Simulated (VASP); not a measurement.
# Sr3SnO (Pm-3m) in VASP: notebook

One crystal, Sr3SnO, is run at these levels: RPBE+D3, RPBE+D3(BJ), RPBE+D4, revPBE+D3; tasks: relaxation of cell and atoms.

Program: VASP 6.6.1. These are calculated values, not measurements. Logs are shortened: lines on timing, memory, paths and dates and some standing lists are left out, and cuts for length are marked.

### Step 1. The crystal as given

Symmetry: Pm-3m, No. 221, cubic system. The conventional cell has a = 5.120 Å, b = 5.120 Å, c = 5.120 Å, α = 90.00°, β = 90.00°, γ = 90.00°. Sn (site symmetry m-3m) has 12 Sr at 3.62 Å as nearest neighbours. Around Sr (site symmetry 4/mmm) lie 2 O at 2.56 Å. Around O (site symmetry m-3m) lie 6 Sr at 2.56 Å.

### Step 2. Relaxation of cell and atoms, RPBE+D3

The input, INCAR:

```
  ALGO = Normal
  EDIFF = 1E-6
  EDIFFG = -0.01
  ENCUT = 600
  GGA = RP
  IBRION = 2
  ISIF = 3
  ISMEAR = -1
  IVDW = 11
  LASPH = T
  LCHARG = F
  LREAL = F
  LWAVE = F
  NELM = 80
  NSW = 40
  PREC = Accurate
  SIGMA = 0.05
```

The input, KPOINTS:

```
k-points
0
Gamma
  5 5 5
```

The input, POSCAR:

```
Sr3SnO
1.0
    5.1200000000      0.0000000000      0.0000000000
    0.0000000000      5.1200000000      0.0000000000
    0.0000000000      0.0000000000      5.1200000000
Sn Sr O
1 3 1
Direct
    0.0000000000      0.0000000000      0.0000000000
    0.5000000000      0.5000000000      0.0000000000
    0.5000000000      0.0000000000      0.5000000000
    0.0000000000      0.5000000000      0.5000000000
    0.5000000000      0.5000000000      0.5000000000
```

Potentials or basis: VASP PAW PBE potentials, release 64 (Sn_d, Sr_sv, O).

On the command line:

```
$ cat potpaw_PBE.64/Sn_d/POTCAR potpaw_PBE.64/Sr_sv/POTCAR potpaw_PBE.64/O/POTCAR > POTCAR
$ mpirun -np 1 vasp_std > vasp.out
```

OUTCAR:

```text
EDIFF = 1E-6
   EDIFFG = -0.01
   ENCUT = 600
   GGA = RP
   IBRION = 2
   ISIF = 3
   ISMEAR = -1
   IVDW = 11
   LASPH = T
   LREAL = F
   NELM = 80
   NSW = 40
   PREC = Accurate
 IVDW          = 11

 ion  position               nearest neighbor table
   1  0.000  0.000  0.000-   2 3.62   3 3.62   4 3.62   3 3.62   4 3.62   2 3.62   4 3.62   4 3.62
                             2 3.62   3 3.62   3 3.62   2 3.62
   2  0.500  0.500  0.000-   5 2.56   5 2.56   4 3.62   1 3.62   3 3.62   4 3.62   3 3.62   1 3.62
                             3 3.62   3 3.62   1 3.62   4 3.62   4 3.62   1 3.62
   3  0.500  0.000  0.500-   5 2.56   5 2.56   4 3.62   1 3.62   1 3.62   2 3.62   2 3.62   4 3.62
                             2 3.62   2 3.62   1 3.62   4 3.62   1 3.62   4 3.62
   4  0.000  0.500  0.500-   5 2.56   5 2.56   3 3.62   1 3.62   1 3.62   2 3.62   1 3.62   3 3.62
                             1 3.62   2 3.62   3 3.62   2 3.62   2 3.62   3 3.62
   5  0.500  0.500  0.500-   2 2.56   3 2.56   4 2.56   2 2.56   3 2.56   4 2.56

  LATTYP: Found a simple cubic cell.
 ALAT       =     5.1200000000

  Lattice vectors:

 A1 = (   5.1200000000,   0.0000000000,   0.0000000000)
 A2 = (   0.0000000000,   5.1200000000,   0.0000000000)
 A3 = (   0.0000000000,   0.0000000000,   5.1200000000)

Analysis of symmetry for initial positions (statically):
=====================================================================
 Subroutine PRICEL returns:
 Original cell was already a primitive cell.

 Routine SETGRP: Setting up the symmetry group for a
 simple cubic supercell.

 Subroutine GETGRP returns: Found 48 space group operations
 (whereof 48 operations were pure point group operations)
 out of a pool of 48 trial point group operations.

The static configuration has the point symmetry O_h .

Analysis of symmetry for dynamics (positions and initial velocities):
=====================================================================
 Subroutine PRICEL returns:
 Original cell was already a primitive cell.

 Routine SETGRP: Setting up the symmetry group for a
 simple cubic supercell.

 Subroutine GETGRP returns: Found 48 space group operations
 (whereof 48 operations were pure point group operations)
 out of a pool of 48 trial point group operations.

The dynamic configuration has the point symmetry O_h .

 Subroutine INISYM returns: Found 48 space group operations
 (whereof 48 operations are pure point group operations),
 and found     1 'primitive' translations

----------------------------------------------------------------------------------------

                                     Primitive cell

[... 62 lines left out ...]
  0.400000  0.400000  0.400000      8.000000
   k-points           NKPTS =     10   k-points in BZ     NKDIM =     10   number of bands    NBANDS=     30
   number of dos      NEDOS =    301   number of ions     NIONS =      5
   total plane-waves  NPLWV =  74088
   dimension x,y,z NGX =    42 NGY =   42 NGZ =   42
   dimension x,y,z NGXF=    84 NGYF=   84 NGZF=   84
   ions per type =               1   3   1
   NGX,Y,Z   is equivalent  to a cutoff of  13.64, 13.64, 13.64 a.u.
   NGXF,Y,Z  is equivalent  to a cutoff of  27.27, 27.27, 27.27 a.u.
 SYSTEM =  unknown system
   PREC   = accura    normal or accurate (medium, high low for compatibility)
   ISTART =      0    job   : 0-new  1-cont  2-samecut
   ICHARG =      2    charge: 1-file 2-atom 10-const
   ISPIN  =      1    spin polarized calculation?
   LNONCOLLINEAR =      F non collinear calculations
   LSORBIT =      F    spin-orbit coupling
   LASPH  =      T    aspherical Exc in radial PAW
   ENCUT  =  600.0 eV  44.10 Ry    6.64 a.u.  10.23 10.23 10.23*2*pi/ulx,y,z
   NELM   =     80;   NELMIN=  2; NELMDL= -5     # of ELM steps
   EDIFF  = 0.1E-05   stopping-criterion for ELM
   LREAL  =      F    real-space projection
   EDIFFG = -.1E-01   stopping-criterion for IOM
   NSW    =     40    number of steps for IOM
   IBRION =      2    ionic relax: 0-MD 1-quasi-New 2-CG
   NFREE  =      1    steps in history (QN), initial steepest desc. (CG)
   ISIF   =      3    stress and relaxation
   ISYM   =      2    0-nonsym 1-usesym 2-fastsym
   POTIM  = 0.5000    time-step for ionic-motion
   TEBEG  =    0.0;   TEEND  =   0.0 temperature during run
   PSTRESS=    0.0 pullay stress
   NELECT =      50.0000    total number of electrons
   NUPDOWN=      -1.0000    fix difference up-down
   EMIN   =  10.00;   EMAX   =-10.00  energy-range for DOS
   EFERMI =   0.00;   METHOD = LEGACY
   ISMEAR =    -1;   SIGMA  =   0.05  broadening in eV -4-tet -1-fermi 0-gaus
   EFERMI_NEDOS =   21; number of points for ismear=-14 and -15
   IALGO  =     38    algorithm
   IMIX   =      4    mixing-type and parameters
     AMIX     =   0.40;   BMIX     =  1.00
     AMIX_MAG =   1.60;   BMIX_MAG =  1.00
  volume/ion in A,a.u.               =      26.84       181.15
  Fermi-wavevector in a.u.,A,eV,Ry     =   1.177954  2.226010 18.879102  1.387575
  Thomas-Fermi vector in A             =   2.314291
   LORBIT       =      0    0 simple, 1 ext, 2 COOP (PROOUT), +10 PAW based schemes
   GGA     = RP    functional components
   LHFCALC =     F    Hartree Fock is set to
   AEXX    =    0.0000 exact exchange contribution
   IVDW    =    11    specifies the selected vdW correction
   LEPSILON=     F    determine dielectric tensor
   LRPA    =     F    only Hartree local field effects (RPA)
 conjugate gradient relaxation of ions
 non-spin polarized calculation
  energy-cutoff  :      600.00
  volume of cell :      134.22
 maximum number of plane-waves:      4505
 NGX is ok and might be reduce to    42
   NGX = 21   NGY = 21   NGZ = 21

--------------------------------------- Ionic step        1  -------------------------------------------

 number of electron      49.9999987 magnetization

 Free energy of the ion-electron system (eV)
  ---------------------------------------------------
  ext. energy  EPLUGINS =         0.00000000
  ---------------------------------------------------
  free energy    TOTEN  =       -19.62459272 eV

  energy without entropy =      -19.62209602  energy(sigma->0) =      -19.62334437

------------------------ aborting loop because EDIFF is reached ----------------------------------------

 Edisp (eV)   -1.31808

 E8    (eV) :    -0.4253
[... 77 lines left out ...]
--------------------------------------- Ionic step        3  -------------------------------------------

 number of electron      49.9999990 magnetization

 Free energy of the ion-electron system (eV)
  ---------------------------------------------------
  ext. energy  EPLUGINS =         0.00000000
  ---------------------------------------------------
  free energy    TOTEN  =       -19.71643521 eV

  energy without entropy =      -19.71389428  energy(sigma->0) =      -19.71516474

 E-fermi :   4.3043     XC(G=0):  -8.9949

 val. band max:        4.1911454648   @ k =   0.0000   0.0000   0.0000
 cond. band min:       4.3332749741   @ k =   0.0000   0.0000   0.0000
 fundamental gap:      0.1421295093
 Fermi energy:         4.3042582297

 k-point     1 :       0.0000    0.0000    0.0000
  band No.  band energies     occupation
      1     -31.8121      2.00000
      2     -31.7102      2.00000
      3     -31.7102      2.00000
      4     -16.2340      2.00000
      5     -16.2340      2.00000
      6     -16.2340      2.00000
[... 355 lines left out ...]
  FREE ENERGIE OF THE ION-ELECTRON SYSTEM (eV)
  ---------------------------------------------------
  free  energy   TOTEN  =       -20.9828165518 eV

  energy  without entropy=      -20.9802756296  energy(sigma->0) =      -20.98154609

 reached required accuracy - stopping structural energy minimisation
```

OSZICAR:

```text
N       E                     dE             d eps       ncg     rms          rms(c)
DAV:   1     0.540480403472E+03    0.54048E+03   -0.25803E+04   600   0.198E+03
DAV:   2     0.450074506399E+02   -0.49547E+03   -0.47897E+03   670   0.518E+02
DAV:   3    -0.172008044539E+02   -0.62208E+02   -0.61156E+02   812   0.161E+02
[... 28 lines left out ...]
DAV:   3    -0.197164433321E+02    0.26942E-03   -0.55995E-04   898   0.187E-01    0.626E-02
DAV:   4    -0.197164115123E+02    0.31820E-04   -0.19914E-04   954   0.783E-02    0.562E-02
DAV:   5    -0.197164256843E+02   -0.14172E-04   -0.21550E-05   678   0.233E-02    0.220E-02
DAV:   6    -0.197164345322E+02   -0.88479E-05   -0.22152E-05   974   0.231E-02    0.766E-03
DAV:   7    -0.197164352052E+02   -0.67297E-06   -0.11638E-06   462   0.573E-03
   3 F= -.20982817E+02 E0= -.20981546E+02  d E =-.401399E-01
```

CONTCAR:

```text
Sr3SnO
   1.00000000000000
     5.2018280615400068    0.0000000000000000    0.0000000000000000
    -0.0000000000000000    5.2018280615400068    0.0000000000000000
     0.0000000000000000   -0.0000000000000000    5.2018280615400068
  Sn              Sr              O
     1     3     1
Direct
     0.0000000000000000    0.0000000000000000    0.0000000000000000
     0.5000000000000000    0.5000000000000000    0.0000000000000000
     0.5000000000000000    0.0000000000000000    0.5000000000000000
     0.0000000000000000    0.5000000000000000    0.5000000000000000
     0.5000000000000000    0.5000000000000000    0.5000000000000000

  0.00000000E+00  0.00000000E+00  0.00000000E+00
  0.00000000E+00  0.00000000E+00  0.00000000E+00
  0.00000000E+00  0.00000000E+00  0.00000000E+00
  0.00000000E+00  0.00000000E+00  0.00000000E+00
  0.00000000E+00  0.00000000E+00  0.00000000E+00
```

Run time: 87 s. Hardware: 1 thread of Intel Xeon Platinum 8488C (Sapphire Rapids), shared host; peak memory 0.3 GiB.

Results:

- Free energy: -20.9828 eV
- Relaxed volume: 28.15 Å³/atom
- Relaxed cell: a = 5.202 Å, b = 5.202 Å, c = 5.202 Å, α = 90.00°, β = 90.00°, γ = 90.00°
- Space group after relaxing (to 0.05 Å): Pm-3m (No. 221)
- Energy gained by relaxing: 8.0 meV/atom
- Ionic steps: 3
- Pressure after relaxing: 0.0 GPa
- Band gap on the k mesh: none (metal or under the smearing width)
- Dispersion energy per atom: -0.253 eV

The path:
| step | energy change (eV) | largest force (eV/Å) | pressure (GPa) | volume (Å³) |
| --- | --- | --- | --- | --- |
| 1 | 0.0000 | 0.0000 | 2.06 | 134.22 |
| 2 | -0.0401 | 0.0000 | -0.07 | 141.02 |
| 3 | -0.0401 | 0.0000 | 0.00 | 140.76 |

Final structure:
```
CELL_PARAMETERS angstrom
5.20183 0.00000 0.00000
0.00000 5.20183 0.00000
0.00000 0.00000 5.20183
ATOMIC_POSITIONS crystal
Sn 0.00000 0.00000 0.00000
Sr 0.50000 0.50000 0.00000
Sr 0.50000 0.00000 0.50000
Sr 0.00000 0.50000 0.50000
O 0.50000 0.50000 0.50000
```

Caveat: the PAW data sets were made with another functional, which shifts forces and pressure a little; pairwise dispersion overbinds metals, which lowers pressure and volume. Zero-point motion and thermal expansion aren't in these numbers.

### Step 3. Relaxation of cell and atoms, RPBE+D3(BJ)

The input, INCAR:

```
ALGO     = Normal         # electronic algorithm
EDIFF    = 1E-7           # SCF threshold, eV
EDIFFG   = -0.005         # ionic threshold
ENCUT    = 600            # plane-wave cutoff, eV
GGA      = RP             # functional
IBRION   = 2              # ionic algorithm
ISIF     = 3              # what is computed and relaxed
ISMEAR   = -1             # smearing method
IVDW     = 12             # dispersion correction
LASPH    = True           # aspherical terms in the spheres
LCHARG   = False          # write CHGCAR
LREAL    = False          # projectors in reciprocal space
LWAVE    = False          # write WAVECAR
NELM     = 80             # most SCF steps
NSW      = 60             # ionic steps
PREC     = Accurate       # precision mode
SIGMA    = 0.05           # smearing width, eV
```

KPOINTS is that of step 2.

POSCAR is that of step 2.

Potentials or basis: VASP PAW PBE potentials, release 64 (Sn_d, Sr_sv, O).

On the command line:

```
$ cat potpaw_PBE.64/Sn_d/POTCAR potpaw_PBE.64/Sr_sv/POTCAR potpaw_PBE.64/O/POTCAR > POTCAR
$ mpirun -np 1 vasp_std > vasp.out
```

Wall time 3.4 min (1 thread of Intel Xeon Platinum 8488C (Sapphire Rapids), shared host); peak memory 0.32 GiB.

The run converged. Its results:

```
Free energy                            : -30.5682 eV
Relaxed volume                         : 21.10 Å³/atom
Relaxed cell                           : a = 4.725 Å, b = 4.725 Å, c = 4.725 Å, α = 90.00°, β = 90.00°, γ = 90.00°
Space group after relaxing (to 0.05 Å) : Pm-3m (No. 221)
Energy gained by relaxing              : 302.7 meV/atom
Ionic steps                            : 6
Pressure after relaxing                : 0.0 GPa
Band gap on the k mesh                 : none (metal or under the smearing width)
Dispersion energy per atom             : -2.622 eV
```

Step by step:
| step | energy change (eV) | largest force (eV/Å) | pressure (GPa) | volume (Å³) |
| --- | --- | --- | --- | --- |
| 1 | 0.0000 | 0.0000 | -13.46 | 134.22 |
| 2 | -1.1338 | 0.0000 | 12.69 | 95.00 |
| 3 | -1.5132 | 0.0000 | -0.10 | 105.61 |
| 4 | -1.5128 | 0.0000 | 0.39 | 105.09 |
| 5 | -1.5130 | 0.0000 | -0.28 | 105.83 |
| 6 | -1.5133 | 0.0000 | 0.01 | 105.50 |

Final structure:
```
Sn Sr O
1.0
     4.72523    0.00000    0.00000
     0.00000    4.72523    0.00000
     0.00000    0.00000    4.72523
Sn Sr O
1 3 1
Direct
  0.00000 0.00000 0.00000
  0.50000 0.50000 0.00000
  0.50000 0.00000 0.50000
  0.00000 0.50000 0.50000
  0.50000 0.50000 0.50000
```

Levels at points of the mesh, in eV from the Fermi level:
```
           k point  band 21  band 22  band 23  band 24  band 25  band 26  band 27  band 28  band 29  band 30
(0.00, 0.00, 0.00)    -3.43    -3.43    -0.35    -0.35     0.38     0.38     0.38     0.47     0.47     0.47
```

Caveat: the volume moved by over 15 % at a fixed basis, so the end points are rough; the PAW data sets were made with another functional, which shifts forces and pressure a little; the volume moved by -21 % from the deposited cell, more than functionals usually miss; pairwise dispersion overbinds metals, which lowers pressure and volume.

### Step 4. Relaxation of cell and atoms, RPBE+D4

The input, INCAR:

```
SYSTEM = Sr3SnO
PREC     = Accurate       ! precision mode
ENCUT    = 600            ! plane-wave cutoff, eV
EDIFF    = 1E-6           ! SCF threshold, eV
ISMEAR   = -1             ! smearing method
SIGMA    = 0.05           ! smearing width, eV
LREAL    = .False.        ! projectors in reciprocal space
LASPH    = .True.         ! aspherical terms in the spheres
NELM     = 60             ! most SCF steps
ALGO     = Normal         ! electronic algorithm
ISIF     = 3              ! what is computed and relaxed
LWAVE    = .False.        ! write WAVECAR
LCHARG   = .False.        ! write CHGCAR
GGA      = RP             ! functional
IVDW     = 13             ! dispersion correction
IBRION   = 2              ! ionic algorithm
NSW      = 40             ! ionic steps
EDIFFG   = -0.01          ! ionic threshold
```

The input, KPOINTS:

```
Automatic mesh
0
Gamma
  5 5 5
  0 0 0
```

POSCAR is that of step 3.

On the command line:

```
$ cat potpaw_PBE.64/Sn_d/POTCAR potpaw_PBE.64/Sr_sv/POTCAR potpaw_PBE.64/O/POTCAR > POTCAR
$ mpirun -np 1 vasp_std > vasp.out
```

Run time: 97 s. Hardware: 1 thread of Intel Xeon Platinum 8488C (Sapphire Rapids), shared host; peak memory 0.29 GiB.

Results (log left out):

```yaml
Free_energy: -21.2453 eV
Relaxed_volume: 27.78 Å³/atom
Relaxed_cell: a = 5.179 Å, b = 5.179 Å, c = 5.179 Å, α = 90.00°, β = 90.00°, γ = 90.00°
Space_group_after_relaxing_to_0.05_Å: Pm-3m (No. 221)
Energy_gained_by_relaxing: 4.4 meV/atom
Ionic_steps: 3
Pressure_after_relaxing: 0.0 GPa
Band_gap_on_the_k_mesh: none (metal or under the smearing width)
Dispersion_energy_per_atom: -0.309 eV
```

Step by step:
```tsv
step	energy change (eV)	largest force (eV/Å)	pressure (GPa)	volume (Å³)
1	0.0000	0.0000	1.57	134.22
2	-0.0219	0.0000	-0.15	139.40
3	-0.0222	0.0000	0.00	138.88
```

Final structure:
```cif
data_structure
_symmetry_space_group_name_H-M 'P 1'
_symmetry_Int_Tables_number 1
_cell_length_a 5.1786
_cell_length_b 5.1786
_cell_length_c 5.1786
_cell_angle_alpha 90.000
_cell_angle_beta 90.000
_cell_angle_gamma 90.000
_cell_volume 138.88
loop_
_atom_site_label
_atom_site_type_symbol
_atom_site_fract_x
_atom_site_fract_y
_atom_site_fract_z
_atom_site_occupancy
Sn1 Sn 0.00000 0.00000 0.00000 1
Sr1 Sr 0.50000 0.50000 0.00000 1
Sr2 Sr 0.50000 0.00000 0.50000 1
Sr3 Sr 0.00000 0.50000 0.50000 1
O1 O 0.50000 0.50000 0.50000 1
```

Levels at points of the mesh, in eV from the Fermi level:
```tsv
k point	band 23	band 24	band 25	band 26	band 27	band 28
(0.00, 0.00, 0.00)	-0.13	-0.13	0.03	0.03	0.03	0.67
```

Caveat: the PAW data sets were made with another functional, which shifts forces and pressure a little; pairwise dispersion overbinds metals, which lowers pressure and volume. Zero-point motion and thermal expansion aren't in these numbers.

### Step 5. Relaxation of cell and atoms, revPBE+D3

The input, INCAR:

```
SYSTEM = Sr3SnO
PREC = Accurate ; ENCUT = 600
EDIFF = 1E-7 ; ISMEAR = -1
SIGMA = 0.05 ; LREAL = .FALSE.
LASPH = .TRUE. ; NELM = 100
ALGO = Normal ; ISIF = 3
LWAVE = .FALSE. ; LCHARG = .FALSE.
GGA = RE ; IVDW = 11
IBRION = 2 ; NSW = 40
EDIFFG = -0.02
```

The input, KPOINTS:

```
regular mesh
0
G
  5 5 5
  0 0 0
```

POSCAR is that of step 4.

On the command line:

```
$ cat potpaw_PBE.64/Sn_d/POTCAR potpaw_PBE.64/Sr_sv/POTCAR potpaw_PBE.64/O/POTCAR > POTCAR
$ mpirun -np 1 vasp_std > vasp.out
```

Run time: 73 s. Hardware: 1 thread of Intel Xeon Platinum 8488C (Sapphire Rapids), shared host; peak memory 0.29 GiB.

It converged, with:

| Item | Value |
| --- | --- |
| Free energy | -21.4373 eV |
| Relaxed volume | 27.33 Å³/atom |
| Relaxed cell | a = 5.151 Å, b = 5.151 Å, c = 5.151 Å, α = 90.00°, β = 90.00°, γ = 90.00° |
| Space group after relaxing (to 0.05 Å) | Pm-3m (No. 221) |
| Energy gained by relaxing | 1.0 meV/atom |
| Ionic steps | 2 |
| Pressure after relaxing | 0.0 GPa |
| Band gap on the k mesh | none (metal or under the smearing width) |
| Dispersion energy per atom | -0.308 eV |

Step by step:
```csv
step,energy change (eV),largest force (eV/Å),pressure (GPa),volume (Å³)
1,0.0000,0.0000,0.74,134.22
2,-0.0051,0.0000,-0.04,136.64
```

Final structure:
```
Sn Sr O
1.0
     5.15058    0.00000    0.00000
     0.00000    5.15058    0.00000
     0.00000    0.00000    5.15058
Sn Sr O
1 3 1
Direct
  0.00000 0.00000 0.00000
  0.50000 0.50000 0.00000
  0.50000 0.00000 0.50000
  0.00000 0.50000 0.50000
  0.50000 0.50000 0.50000
```

Levels at points of the mesh, in eV from the Fermi level:
```
           k point  band 21  band 22  band 23  band 24  band 25  band 26  band 27  band 28  band 29  band 30
(0.00, 0.00, 0.00)    -3.49    -3.49    -0.16    -0.16     0.04     0.04     0.04     0.63     0.63     0.63
```

Caveat: the PAW data sets were made with another functional, which shifts forces and pressure a little; pairwise dispersion overbinds metals, which lowers pressure and volume. Zero-point motion and thermal expansion aren't in these numbers.

### Step 6. For comparison

An earlier run on the cell as given: functional PBE; potentials or basis VASP PAW PBE potentials, release 64 (Sn_d, Sr_sv, O); cutoff 520 eV; k mesh 5 × 5 × 5; occupations fermi-dirac, width 0.05 eV; no spin polarisation.

- Pressure: 1.6 GPa
- Band gap on the k mesh: none (metal or under the smearing width)

### Step 7. Summary

```csv
task,level,cell,cutoff (eV),gap on the mesh (eV),pressure (GPa),relaxed volume (Å³/atom)
relaxation of cell and atoms,RPBE+D3,relaxed,600,none,0.0,28.15
relaxation of cell and atoms,RPBE+D3(BJ),relaxed,600,none,0.0,21.10
relaxation of cell and atoms,RPBE+D4,relaxed,600,none,0.0,27.78
relaxation of cell and atoms,revPBE+D3,relaxed,600,none,0.0,27.33
single point,PBE,as given,520,none,1.6,-
```

Alike in all rows: potentials or basis VASP PAW PBE potentials, release 64 (Sn_d, Sr_sv, O); no spin polarisation; k mesh 5 × 5 × 5; smearing fermi-dirac 0.05 eV.

Caveats: the PAW data sets were made with another functional, which shifts forces and pressure a little (some runs); pairwise dispersion overbinds metals, which lowers pressure and volume (some runs); the volume moved by over 15 % at a fixed basis, so the end points are rough (some runs); the volume moved by -21 % from the deposited cell, more than functionals usually miss (some runs).

Absolute energies hang on the potentials; compare differences alone.
